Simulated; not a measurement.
**Formation energy of ZnAg**

Computed with an electronic-structure code (plane waves, PAW, 420 eV cutoff): PBE, scalar-relativistic, no spin polarisation, 10×10×10 k-mesh, Gaussian smearing of 0.05 eV; PAW files: the program's generated set soft_2.

The chain of runs began from a cell as deposited in COD, expanded in volume.

The structure is cubic, space group Pm-3m (No. 221). The conventional cell has a = 3.183 Å, b = 3.183 Å, c = 3.183 Å, α = 90.00°, β = 90.00°, γ = 90.00°. Zn (site symmetry m-3m) is surrounded by 8 Ag at 2.76 Å. Ag (site symmetry m-3m) has 8 Zn at 2.76 Å as nearest neighbours. (Neighbours are counted to 15 % beyond the shortest distance.)

The elements were computed in their standard states with the same datasets, cutoff and functional. Total energies depend on the potentials used, so only differences within one code and one set of settings carry meaning.

Energy of the relaxed cell (2 atoms, smearing extrapolated to zero): -10909.674 eV. Elements, in eV/atom: Zn -3319.033, Ag -7590.556.

Q: What is the formation energy?

A: [-10909.674 − (1 × -3319.033 + 1 × -7590.556)] / 2 = -0.04 eV/atom, or -4 kJ per mole of atoms.

The value is for 0 K, without zero-point energy. A negative value shows stability against the elements alone, not against other compounds or structures.

The calculation's cell holds 31 valence electrons, an odd number. Without magnetic order each band takes two, so one stays part-filled and the crystal must be a metal.

The PBE single point behind this (2 atoms in its input) took 10 s (wall time) on 2 threads of Arm Neoverse V1, with a peak memory of 0.33 GiB. Command: `dft run input.yaml --threads 2 --pin off --max-ram 2662MiB --backend cpu --events-out ev --progress --plain --runs-dir out`. The host was shared with other jobs. The program was a development build.
